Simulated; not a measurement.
Compressing B₆P: a fit and a missing row

B₆P, R-3m, a = 5.980 Å, c = 11.829 Å. The structure is a Materials Project entry; whether it is the stable form wasn't checked. The program: r2SCAN, PAW, 500 eV, Γ-centred 6×6×6 mesh on 14 atoms, Gaussian smearing 0.02 eV; no spin polarisation. Shape and atoms are relaxed at each volume; pressure is positive in compression.

```
V (Å³/atom) P (GPa)
      7.675    33.18
      7.937    23.07
      8.198    14.29
      8.460        ?
      8.722     0.00
      8.983    -5.78
      9.245   -10.81
      9.594   -16.49
```

**Question.** Take V0 = 8.722 Å³/atom, fit the third-order Birch–Murnaghan form to the other rows, and predict the missing pressure.

**Answer.** With the Eulerian strain f = ½[(V0/V)^(2/3) − 1] and y = P/[3f(1 + 2f)^(5/2)], the form is the line y = B0 + 1.5 B0 (B0′ − 4) f. Rows (f, y): 0.04450, 200.8; 0.03245, 202.5; 0.02109, 203.7; -0.00973, 208.0; -0.01904, 208.5; -0.03078, 209.3. Means f = 0.006415, y = 205.47; Σ(Δf)² = 0.004636, ΣΔfΔy = -0.5416; the slope is their ratio. y = 206.2 − 116.8 f GPa, so B0 = 206.2 GPa and B0′ = 4 + 2 × (-116.8)/(3 × 206.2) = 3.62. At V = 8.460, f = 0.01027, y = 205.00 and P = 6.65 GPa. The run gave 6.65 GPa, the same to the digits shown.

Cost: 8 runs of about 14 core-minutes in all, on Intel Xeon Processor @ 2.70GHz (shared hosts).